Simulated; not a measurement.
# PdPt (R-3m): band structure with HSEsol

Aim: the band structure of PdPt with HSEsol.

Everything below comes from runs of the program. Logs are shortened: lines on timing, memory, paths and dates and some standing lists are left out, and cuts for length are marked.

## Step 1: Starting point

It takes space group R-3m (No. 166, trigonal). Conventional cell: a = 2.767 Å, b = 2.767 Å, c = 13.681 Å, α = 90.00°, β = 90.00°, γ = 120.00°. Around Pt (site symmetry -3m) lie 6 Pt at 2.77 Å and 6 Pd at 2.78 Å. Pd (site symmetry -3m) is surrounded by 6 Pd at 2.77 Å and 6 Pt at 2.78 Å.

The cell comes from a database or a generator and needn't be the stable form of this composition.

## Step 2: Band structure, HSEsol

Contents of input.yaml:

```yaml
crystal:
  lattice:
    - [1.3834012978, 0.7987071117, 4.5603668681]
    - [-1.3834012978, 0.7987071117, 4.5603668681]
    - [0.0, -1.5974142234, 4.5603668681]
  atoms:
    - { symbol: Pt, position: [0.5, 0.5, 0.5] }
    - { symbol: Pd, position: [0.0, 0.0, 0.0] }
hamiltonian:
  xc:
    exchange: hjs_pbesol
    correlation: pbesol
    exx: { coeff: 0.25, omega: 0.207 }
  pseudopotentials: { kind: paw }
kpoints:
  mp_grid: { grid: [6, 6, 6] }
  band_path:
    path:
      - [[0.0, 0.0, 0.0], [0.5, 0.0, 0.0], [0.5, 0.1871162414, -0.1871162414]]
      - [[0.8128837586, 0.5, 0.1871162414], [0.5, 0.5, 0.5], [0.0, 0.0, 0.0], [0.3435581207, 0.0, -0.3435581207]]
      - [[0.6564418793, 0.3435581207, 0.0], [0.5, 0.5, 0.0], [0.6564418793, 0.6564418793, 0.1871162414], [0.5, 0.5, 0.5]]
      - [[0.5, 0.0, 0.0], [0.8128837586, 0.3435581207, 0.3435581207]]
    npoints: 4
scf:
  occupations: { method: fermi_dirac, width: 0.05 }
  n_extra_bands: 6
output:
  forces: true
  stress: true
  eigenvalues: true
  fatbands: false
```

Potentials or basis: built-in PAW.

On the command line:

```
$ dft run input.yaml --threads 2 --pin off --max-ram 5632MiB --backend cpu --events-out ev --progress --plain --runs-dir out
```

The program printed:

```text
Warning: output.stress: scf.convergence.dr2_threshold = 1e-7 eV (the SCF's general default) is looser than the 2e-10 eV advised for a printed stress (1e-10 eV for each atom of the cell: 2). What an SCF threshold leaves in a stress goes as its square root, and in the free energy as the threshold itself, and one threshold admits the most on a small cell: of the crystals measured, under no hybrid functional and no lock of the moments, on runs that ended without the residual-converged pass, on stresses that held no estimate of that error, the worst erred by over 100 MPa in a component at 1e-7 eV an atom and by under 5 at 1e-10. Set scf.convergence.dr2_threshold to 2e-10 eV or tighter. The threshold is an SCF's pass mark: one that does not reach it within its budget of iterations ends unconverged, or closes short of it on a stop that the run arms, and scf.convergence.dr2_threshold's page says what that costs each kind of run
Warning: output.stress: scf.exx.energy_threshold = 1e-6 eV is looser than the 2e-8 eV advised for a stress under a hybrid functional (1e-8 eV for each atom of the cell: 2). Every SCF of the exchange loop can meet its threshold on dr2 while the loop round them stops early: no threshold on dr2 bounds what that leaves in the stress. Set scf.exx.energy_threshold to 2e-8 eV or tighter. The threshold is the loop's pass mark: a loop that does not reach it within its budget of cycles ends unconverged, and scf.exx.energy_threshold's page has the law
Warning: RAYON_NUM_THREADS=2 ignored (pool sized by the plan → 2); use --threads N
basis.fft_grid_basis auto: the FFT boxes are laid along the combinations [[1, 0, -1], [0, 1, -1], [0, 0, 1]] of the cell's own vectors, 2.767, 2.767 and 4.832 Å long. The dense box has 20×20×36 points. Along the cell's own vectors, as sized, it would have 36×36×36, 3.24 times as many. Of the 12 symmetry operations that the crystal satisfies within crystal.symmetry.tolerance (time reversal apart; of a slab, those that keep its plane) the dense box along the cell's own vectors carries 12, and the one as laid loses 8 of those. basis.fft_grid_basis: typed keeps the cell's own vectors: state it where this run's energies or levels are differenced outside the engine with another run's, or held beside a run that keeps those vectors.
scf.n_extra_bands = 6 over 18 filled bands (N_el = 36.0): the run solves 24 bands
Engine: dft, aarch64-unknown-linux-gnu
Pseudopotentials: kind: paw
Pseudopotential: Pt, paw, valence charge 18, recommended cutoff 420 eV (normal), Pt.paw
Pseudopotential: Pd, paw, valence charge 18, recommended cutoff 420 eV (normal), Pd.paw
Functional definition: unnamed
  parameter a_1 = 0.25
  parameter omega_1 = 0.207/angstrom
  exchange = pbe_x(mu = 0.12345679012345678) + (-a_1)*hjs_pbesol_x_sr(omega_1) + a_1*exact_x_sr(omega_1)
  correlation = pbe_c(beta = 0.046)
Crystal: 2 atoms, lattice volume = 30.233 Å³
Basis set: ecut = 420 eV, 591 PW (Γ), FFT grids on a1−a3, a2−a3, a3, exchange–correlation on 40×40×72 points (8 copies of the dense FFT grid, shifted against one another)
Bands: 24, of which v1, the nominal top of the filled ones, is band 18 counted from 1 (17 counted from 0)
Symmetry: 12 space group operations
Space group: R-3m (ITA 166), of the structure as read, at distance tolerance 3.1e-5 Å
k-points: 32 of 216
Non-local potential: Pt, projectors of the file, l = 0: 3, l = 1: 2, l = 2: 2, l = 3: 1
Non-local potential: Pd, projectors of the file, l = 0: 2, l = 1: 2, l = 2: 2, l = 3: 1
PAW form: soft (Blöchl's): semilocal exchange-correlation on the pseudo side does not see the compensation charge
PAW frozen core: Pt, regenerated for the run's functional, and the local potential with it (the file was generated under x = pbe(κ = 0.804, μ = 0.2195149727645171), c = pbe(β = 0.06672455060314922))
PAW frozen core: Pd, regenerated for the run's functional, and the local potential with it (the file was generated under x = pbe(κ = 0.804, μ = 0.2195149727645171), c = pbe(β = 0.06672455060314922))
PAW one-centre angular grid: Pt, 590 points (default); XC on 64 Gauss nodes
PAW one-centre angular grid: Pd, 590 points (default); XC on 64 Gauss nodes
Initial density: superposition of atomic densities (neutral atoms: chi_scale 0, normalization atom), corrected by the library's trained network
Initial wavefunctions: pseudopotential atomic-orbital guess
Functional: x = pbesol(κ = 0.804, μ = 0.12345679012345678), c = pbesol(β = 0.046), warm-up for x = hjs_pbesol + 0.25 (exact − hjs_pbesol) at short range (ω = 0.207 Å⁻¹), c = pbesol(β = 0.046)
SCF iter   1: F=—  HF=-19290.655804 eV  |F-HF|=—  |Δ(HF+E_count)|=         —  Δρ=1.69e-2  dr2=8.66e-2  ethr=1.77e-3  ⟨swp⟩=8.5  Hψ=3287  notcnv=0
preconditioner: auto → Kerker (q_TF=auto, 2.809 Å⁻¹)  [metal: Δε(μ)=0.007 eV  Ē_g=11.930 eV  σ=0.050 eV  W_gap=0.04  n_scr=16 (ndim 8)  ℏωp=30.2 eV  f_vac=0.000  D(μ)=3.82/eV (n_scr^D=60)]
SCF iter   2: F=—  HF=-19290.640438 eV  |F-HF|=—  |Δ(HF+E_count)|=   1.54e-2  Δρ=7.41e-3  dr2=1.80e-2  ethr=2.41e-4  ⟨swp⟩=2.5  Hψ=1551  notcnv=0  defer=6
iter 3 solved again at ethr=3.79e-6 eV; its pass at ethr=4.99e-5 eV (dr2=1.36e-3 eV) is discarded
SCF iter   3: F=—  HF=-19290.636384 eV  |F-HF|=—  |Δ(HF+E_count)|=   4.05e-3  Δρ=1.42e-3  dr2=1.36e-3  ethr=3.79e-6  ⟨swp⟩=2.0  Hψ=2946  notcnv=0  defer=1
SCF iter   4: F=—  HF=-19290.636219 eV  |F-HF|=—  |Δ(HF+E_count)|=   1.65e-4  Δρ=4.81e-4  dr2=1.86e-4  ethr=3.78e-6  ⟨swp⟩=2.0  Hψ=1370  notcnv=0  defer=1
SCF iter   5: F=—  HF=-19290.636188 eV  |F-HF|=—  |Δ(HF+E_count)|=   3.15e-5  Δρ=1.29e-4  dr2=1.09e-5  ethr=5.16e-7  ⟨swp⟩=2.0  Hψ=1370  notcnv=0  defer=1
[... 25 lines left out ...]
Frozen-core exchange: fock
SCF iter   1: F=—  HF=-19348.952694 eV  |F-HF|=—  |Δ(HF+E_count)|=         —  Δρ=2.51e-4  dr2=1.65e-5  ethr=1.79e-6  ⟨swp⟩=3.6  Hψ=1855  notcnv=0
preconditioner: auto → Kerker (q_TF=auto, 2.809 Å⁻¹)  [metal: Δε(μ)=0.019 eV  Ē_g=13.607 eV  σ=0.050 eV  W_gap=0.09  n_scr=16 (ndim 8)  ℏωp=30.2 eV  f_vac=0.000  D(μ)=2.89/eV (n_scr^D=36)]
SCF iter   2: F=—  HF=-19348.952693 eV  |F-HF|=—  |Δ(HF+E_count)|=   1.12e-6  Δρ=1.15e-4  dr2=1.93e-6  ethr=4.44e-8  ⟨swp⟩=2.9  Hψ=1447  notcnv=0
SCF iter   3: F=—  HF=-19348.952693 eV  |F-HF|=—  |Δ(HF+E_count)|=   7.96e-7  Δρ=8.49e-5  dr2=1.65e-6  ethr=4.17e-9  ⟨swp⟩=3.1  Hψ=1475  notcnv=0
SCF iter   4: F=—  HF=-19348.952694 eV  |F-HF|=—  |Δ(HF+E_count)|=   3.57e-7  Δρ=6.31e-5  dr2=1.42e-6  ethr=3.98e-9  ⟨swp⟩=3.0  Hψ=1580  notcnv=0
SCF iter   5: F=—  HF=-19348.952694 eV  |F-HF|=—  |Δ(HF+E_count)|=   7.60e-8  Δρ=2.15e-5  dr2=1.02e-7  ethr=3.45e-9  ⟨swp⟩=2.1  Hψ=1372  notcnv=0  defer=1
SCF iter   6: F=—  HF=-19348.952694 eV  |F-HF|=—  |Δ(HF+E_count)|=   5.17e-8  Δρ=1.16e-5  dr2=3.04e-8  ethr=1.68e-10  ⟨swp⟩=3.4  Hψ=1965  notcnv=0  defer=1
SCF iter   7: F=-19348.952694 eV  HF=-19348.952694 eV  |F-HF|=2.77e-9  |Δ(HF+E_count)|=   9.32e-9  Δρ=4.25e-6  dr2=3.82e-9  ethr=6.67e-11  ⟨swp⟩=3.2  Hψ=1860  notcnv=0  defer=1
SCF 3 converged in 7 iterations: F = -19348.952694 eV  dr2 = 3.82e-9
  Residual-converged pass: ⟨swp⟩=2.9  Hψ=1413  notcnv=0  max |occ|·‖R‖ = 2.4e-6 eV (tolerance 2.4e-6 eV)  dr2=3.82e-9  dr2_onsite=6.24e-10  max |Δocc| = 2.3e-12
hybrid outer 2: dexx = +8.588e-6 eV, tail = 1.24e-7 eV, Δε = 4.36e-3 eV (about 2.37e-4 eV left of the loop's levels)
Exchange kernel: α = 0.2500, screened, ω = 0.2070 Å⁻¹, Wigner–Seitz truncation, v(0) = 1047.0421 eV·Å³, q-mesh 6×6×6, nearest image of the exchange supercell L = 16.60 Å, pair-density grid 16×16×32, without the augmentation charges, whose exchange is taken in its separable form by FFT convolution over the k-point mesh (the finest that the files' search goes to), smooth part of the exact exchange by density-matrix convolution
Frozen-core exchange: fock
SCF iter   1: F=—  HF=-19348.952695 eV  |F-HF|=—  |Δ(HF+E_count)|=         —  Δρ=1.42e-5  dr2=2.05e-8  ethr=1.72e-9  ⟨swp⟩=4.3  Hψ=1763  notcnv=0
preconditioner: auto → Kerker (q_TF=auto, 2.809 Å⁻¹)  [metal: Δε(μ)=0.020 eV  Ē_g=13.607 eV  σ=0.050 eV  W_gap=0.10  n_scr=16 (ndim 8)  ℏωp=30.2 eV  f_vac=0.000  D(μ)=2.90/eV (n_scr^D=36)]
SCF iter   2: F=—  HF=-19348.952695 eV  |F-HF|=—  |Δ(HF+E_count)|=   1.28e-8  Δρ=1.19e-5  dr2=1.30e-8  ethr=3.92e-11  ⟨swp⟩=3.1  Hψ=1510  notcnv=0  defer=1
SCF iter   3: F=-19348.952695 eV  HF=-19348.952695 eV  |F-HF|=9.19e-9  |Δ(HF+E_count)|=  4.69e-10  Δρ=5.25e-6  dr2=1.09e-8  ethr=2.99e-11  ⟨swp⟩=3.0  Hψ=1647  notcnv=0  defer=1
SCF 4 converged in 3 iterations: F = -19348.952695 eV  dr2 = 1.09e-8
  Residual-converged pass: ⟨swp⟩=3.0  Hψ=1471  notcnv=0  max |occ|·‖R‖ = 2.4e-6 eV (tolerance 2.4e-6 eV)  dr2=1.09e-8  dr2_onsite=5.38e-10  max |Δocc| = 1.4e-12
hybrid outer 3: dexx = +4.688e-8 eV, tail = 2.31e-8 eV, Δε = 3.37e-4 eV (about 1.92e-4 eV left of the loop's levels), ΔF = 2.10e-30 eV/Å (tail inf)
NSCF: frozen V_eff on 40 k-points
hybrid SCF converged: 3 outer / 18 inner (+9 warm-up), last move |dexx| = 4.69e-8 eV, tail = 2.31e-8 eV
Stability not checked: this state was not tested for a lower state beside it, because the functional holds exact exchange (a hybrid, or Hartree-Fock), whose exchange loop this test does not read (fock_operator; see scf.lower_state_search)
Free energy (F): -19348.952695 eV
Frozen-core exchange: fock
Harris-Foulkes:  -19348.952695 eV  (|F-HF|=9.19e-9)
Internal energy: -19348.930385 eV  (E = F + TS)
E sigma→0 (E₀):  -19348.941540 eV
Entropy (-TS):   -0.022310 eV (-11.155 meV/atom)
Fermi energy:    20.363286 eV
--- Per-component energies (eV) ---
  E_band       = -365.682155
  E_kinetic    = 1152.099981
  E_local      = -3254.269258  (includes V_loc(G=0)·N_el)
  E_nonlocal   = 424.261118
  E_hartree    = 1268.104218
  E_xc         = -341.733051
  E_vxc        = -406.460875  (∫ρ·V_xc dr)
  E_exx        = -134.281671  (= α·E_x^exact, valence–valence)
  E_paw        = -13011.177285  (= ΣΔE_a)
  E_vpaw       = -548.960229  (= ΣTr[D̂ρ^β])
  E_aug_tail   = 0.000397  (compensation charges beyond the density's cutoff)
  E_ewald      = -5449.779487
  E_core_change = -2.155348  (= ΣΔE_core)
  E_smearing   = -0.022310  (= −TS)
  E_closure    = 0.000000  (closes the sum)
  Σ components = -19348.952695   (vs F -19348.952695, Δ=3.64e-12)
--- Forces (eV/Å), atoms counted from 1 ---
  atom   1  Pt    -0.00000000    -0.00000000     0.00000000
  atom   2  Pd    -0.00000000    -0.00000000     0.00000000
  max |Σ_I F_I| component: 7.34e-29 eV/Å
--- Stress (GPa, compression-positive) ---
       -9.160794       0.000000      -0.000000
        0.000000      -9.160794      -0.000000
       -0.000000      -0.000000     -11.293737
  P = ⅓ Tr σ = -9.8718 GPa (-98.718 kbar)
--- Band table (eV; the first three rows and the last of 32) ---
  k-point 0: bands = ["-82.0738", "-68.0225", "-34.9662", "-34.7271", "-34.7271", "-32.4216", "-32.2089", "-32.2089", "10.9534", "13.7422", "16.3612", "16.3612", "16.5936", "16.8372", "16.8372", "18.4773", "18.4773", "20.3597", "20.3597", "21.0318", "28.1769", "36.7873", "37.7616", "41.9833"]
  k-point 1: bands = ["-82.0668", "-68.0128", "-34.9474", "-34.8411", "-34.7555", "-32.4187", "-32.2976", "-32.2318", "12.0383", "14.4747", "15.8610", "16.3068", "17.0258", "17.0573", "17.2911", "17.8199", "18.0708", "18.6578", "20.0658", "24.3779", "28.3906", "37.1563", "38.7405", "39.6647"]
  k-point 2: bands = ["-82.0525", "-67.9932", "-35.0682", "-34.9090", "-34.8132", "-32.4742", "-32.4127", "-32.2777", "13.7606", "15.0037", "15.4605", "15.8891", "16.7867", "16.9944", "17.7501", "18.3938", "19.5493", "19.6506", "19.9356", "26.7337", "30.4506", "31.8841", "35.3980", "39.0465"]
  k-point 31: bands = ["-82.0738", "-68.0228", "-34.9413", "-34.7262", "-34.7262", "-32.4479", "-32.2094", "-32.2094", "12.0771", "14.3678", "16.3843", "16.6884", "16.6884", "16.8109", "17.2025", "17.2025", "18.8344", "18.8344", "18.9073", "18.9073", "35.1359", "36.0288", "38.0426", "39.9058"]
```

Run time: 3.4 min. Hardware: 2 threads of Arm Neoverse V1, shared host; peak memory 1.2 GiB.

What came out:

```yaml
Free_energy: -19348.9527 eV
Pressure: -9.9 GPa
Band_gap_on_the_k_mesh: none (metal or under the smearing width)
```

Stress tensor (GPa, compression positive):
```
 -9.16   0.00   0.00
  0.00  -9.16   0.00
  0.00   0.00 -11.29
```

Levels at the corners of the path, in eV from the Fermi level:
```csv
point,band 15,band 16,band 17,band 18,band 19,band 20
Γ,-3.53,-1.89,-1.89,0.00,0.00,0.67
L,-2.26,-2.13,-0.17,0.60,3.63,4.57
B1,-2.15,-2.14,-0.46,0.06,6.56,7.13
B,-2.15,-2.14,-0.46,0.06,6.56,7.13
Z,-3.16,-3.16,-1.53,-1.53,-1.46,-1.46
Γ,-3.53,-1.89,-1.89,0.00,0.00,0.67
X,-2.30,-1.91,-0.58,0.01,6.35,6.92
Q,-2.30,-1.91,-0.58,0.01,6.35,6.92
F,-0.20,0.11,0.70,0.77,0.79,3.34
P1,-0.58,-0.19,-0.08,0.62,2.21,3.21
Z,-3.16,-3.16,-1.53,-1.53,-1.46,-1.46
L,-2.26,-2.13,-0.17,0.60,3.63,4.57
P,-0.58,-0.19,-0.08,0.62,2.21,3.21
```

Caveat: the k mesh is coarse (spacing up to 0.44 Å⁻¹), so the values aren't converged, least of all with exact exchange; spin-orbit coupling is left out, which moves the levels of the heavy elements; the PAW data sets come from PBE, with cores solved anew for the run's functional, which leaves a small shift of forces and pressure; the thresholds are loose for stress.
